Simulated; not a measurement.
## Fitting the LDA energy curve of NdSb

```yaml
crystal:
  lattice:
    - [0.00000, 3.16900, 3.16900]
    - [3.16900, 0.00000, 3.16900]
    - [3.16900, 3.16900, 0.00000]
  atoms:
    - { symbol: Nd, position: [0.00000, 0.00000, 0.00000] }
    - { symbol: Sb, position: [0.50000, 0.50000, 0.50000] }
```

The cell was scaled at fixed shape and fractions and run with an electronic-structure code, all-electron LAPW, scalar-relativistic; LDA, k mesh 7 × 7 × 7 on the cell of 2 atoms, fermi-dirac occupations of 0.05 eV, collinear spin, ferromagnetic start, no spin-orbit coupling. Energies are those that the program minimises, any entropy of the smearing included. For a metal such a mesh isn't converged to the digits shown. The magnetic state is the one that the start led to, which needn't be the lowest. Plain semilocal runs treat an open f shell poorly.

```tsv
V (Å³/atom)	energy over the lowest row (meV/atom)
29.9154	0.55
30.5519	0.00
31.1884	3.70
31.8249	11.20
32.4614	?
33.0979	36.12
33.7344	52.96
```

Fit the third-order Birch-Murnaghan form, give V0, B0 and B′, and predict the energy left open.

With y = (V0/V)^(2/3), E = E0 + (9 V0 B0/16) [(y - 1)³ B′ + (y - 1)² (6 - 4y)]. Least squares through the rows shown give V0 = 30.3077 Å³/atom, E0 = -0.31 meV, B0 = 52.54 GPa (1 eV/Å³ = 160.218 GPa) and B′ = 3.92, with a largest miss of 0.02 meV. At V = 32.4614 the form with these constants gives 22.11 meV; the run gave 22.11 meV an atom.

Timing: the LDA equation of state behind this (2 atoms in its input) took 2.5 min of wall time on 2 threads of AMD EPYC 7R13 (Zen 3). The host was shared with other jobs. The program was a development build.
